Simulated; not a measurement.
All numbers below come from an electronic-structure code, DFT PBE, scalar-relativistic, plane waves, PAW. Settings: cutoff 420 eV, Γ-centred meshes spaced at most about 0.3 Å⁻¹, and about 0.25 Å⁻¹ or finer for metals (2π included), Gaussian smearing. No spin polarisation.

These are static total energies at zero pressure.

Two relaxed structures of ZrC:

1.

```
Zr C
1.0
     3.37576    0.00000    0.00000
    -1.68788    2.92349    0.00000
     0.00000    0.00000    5.28230
Zr C
2 2
Direct
  0.33333 0.66667 0.25000
  0.66667 0.33333 0.75000
  0.00000 0.00000 0.00000
  0.00000 0.00000 0.50000
```

2.

```
Zr C
1.0
     0.00000    2.35441    2.35441
     2.35441    0.00000    2.35441
     2.35441    2.35441    0.00000
Zr C
1 1
Cartesian
  0.0000 0.0000 0.0000
  2.3544 2.3544 2.3544
```

Question: Which is lower in energy, and by how much?

Answer: Cell 2 is lower, by 168 meV/atom. Cell 1 has the anti-nickel arsenide type, space group P6_3/mmc (No. 194), 13.0 Å³/atom and no gap on its mesh; cell 2 has the rock salt type, space group Fm-3m (No. 225), 13.1 Å³/atom and no gap. In cell 1, Zr is surrounded by 6 C at 2.35 Å; around C lie 6 Zr at 2.35 Å and 2 C at 2.64 Å. In cell 2, Zr is surrounded by 6 C at 2.35 Å; C is surrounded by 6 Zr at 2.35 Å. Origin: cell 1, reached from a Materials Project cell; cell 2, reached from a cell as deposited in COD, among other starts.
